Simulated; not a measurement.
**Zr2Rh: properties at the relaxed cell**

An exercise on one series of results from a longer session: the logs are not shown, and one member is left open.

The COD entry's cell or inner coordinates are ideal or old and differ from later refinements, so a difference from it is no clean test against experiment.

Method: DFT PBEsol, scalar-relativistic, plane waves, PAW.

1 further run of the same task is left out (set aside as unsound or not needed). Runs told in other sessions of the task aren't counted.

## The structure to begin with

Symmetry: I4/mcm, No. 140, tetragonal system. Conventional cell: a = 6.452 Å, b = 6.452 Å, c = 5.534 Å, α = 90.00°, β = 90.00°, γ = 90.00°. Zr (site symmetry m2m) has 4 Rh at 2.78 Å and 3 Zr at 2.99 to 3.18 Å in its first shell of neighbours. Rh (site symmetry 422) is surrounded by 2 Rh at 2.77 Å and 8 Zr at 2.78 Å.

As a file:

```cif
data_structure
_symmetry_space_group_name_H-M 'P 1'
_symmetry_Int_Tables_number 1
_cell_length_a 5.3357
_cell_length_b 5.3357
_cell_length_c 5.3357
_cell_angle_alpha 105.601
_cell_angle_beta 105.601
_cell_angle_gamma 117.525
_cell_volume 115.18
loop_
_atom_site_label
_atom_site_type_symbol
_atom_site_fract_x
_atom_site_fract_y
_atom_site_fract_z
_atom_site_occupancy
Zr1 Zr 0.66370 0.16370 0.82739 1
Zr2 Zr 0.16370 0.33630 0.50000 1
Zr3 Zr 0.33630 0.83630 0.17261 1
Zr4 Zr 0.83630 0.66370 0.50000 1
Rh1 Rh 0.25000 0.25000 0.00000 1
Rh2 Rh 0.75000 0.75000 0.00000 1
```

This cell was relaxed beforehand with the same method: volume 19.20 Å³/atom, gap on the mesh none (metal).

Set-up of the first run:

Contents of input.yaml:

```yaml
crystal:
  lattice:
    - [-3.193327617, 3.193327617, 2.7390679627]
    - [3.193327617, -3.193327617, 2.7390679627]
    - [3.193327617, 3.193327617, -2.7390679627]
  atoms:
    - { symbol: Zr, position: [0.6636973414, 0.1636973414, 0.8273946828] }
    - { symbol: Zr, position: [0.1636973414, 0.3363026586, 0.5] }
    - { symbol: Zr, position: [0.3363026586, 0.8363026586, 0.1726053172] }
    - { symbol: Zr, position: [0.8363026586, 0.6636973414, 0.5] }
    - { symbol: Rh, position: [0.25, 0.25, 0.0] }
    - { symbol: Rh, position: [0.75, 0.75, 0.0] }
basis:
  ecutwfc: 420
kpoints:
  mp_grid: { grid: [8, 8, 8] }
hamiltonian:
  xc: pbesol
scf:
  occupations: { method: gaussian, width: 0.1 }
output:
  forces: true
  stress: true
  eigenvalues: true
relax:
  adjacent_minimum: "off"
  f_tol: 0.01
  max_steps: 30
  cell: { stress_tol: 0.1, fix: [volume] }
```

Run with:

```sh
$ dft run input.yaml --threads 1 --pin off --max-ram 2560MiB --backend cpu --events-out ev --progress --plain --runs-dir out
```

Steps of the session up to this table: Point at V/V0 = 0.97; Point at V/V0 = 1.03; The cell scaled to 0.94 of its volume; The cell scaled to 1.06 of its volume; Volume × 0.91; The cell scaled to 1.10 of its volume; The cell scaled to 0.88 of its volume.

One table of the session follows, with a row left open; its other results are not shown here.

It belongs to the step «Equation of state». 

```
volume (Å³/atom)  energy above the lowest point (meV/atom)  pressure (GPa)
          16.893                                     146.3           22.98
          17.469                                         ?               ?
          18.045                                      32.3            9.65
          18.621                                       7.6            4.40
          19.197                                       0.0           -0.02
          19.773                                       6.9           -3.71
          20.349                                      26.0           -6.90
          21.116                                      66.7          -10.14
```

**Question.** Estimate the row for volume (Å³/atom) = 17.469.

Worked estimate for «energy above the lowest point (meV/atom)». A straight line through the neighbours (16.893, 146.3) and (18.045, 32.3) gives 146.3 + (32.3 − 146.3) × (17.469 − 16.893) / (18.045 − 16.893) = 89.3; a parabola fitted to 3 rows on both sides gives 78.5.

As computed: energy above the lowest point (meV/atom): 77.4; pressure (GPa): 15.79. In «energy above the lowest point (meV/atom)» the line misses by +11.9 and the parabola by +1.1.

Wall time of the runs with 6 atoms in the input, where recorded: PBEsol fixed-volume relaxation (7 runs), 83 s to 1.7 min each; PBEsol cell relaxation, 2.3 min. They ran on one thread of Arm Neoverse V1. Each time covers all that its run computed. The hosts were shared with other jobs. The program was a development build.
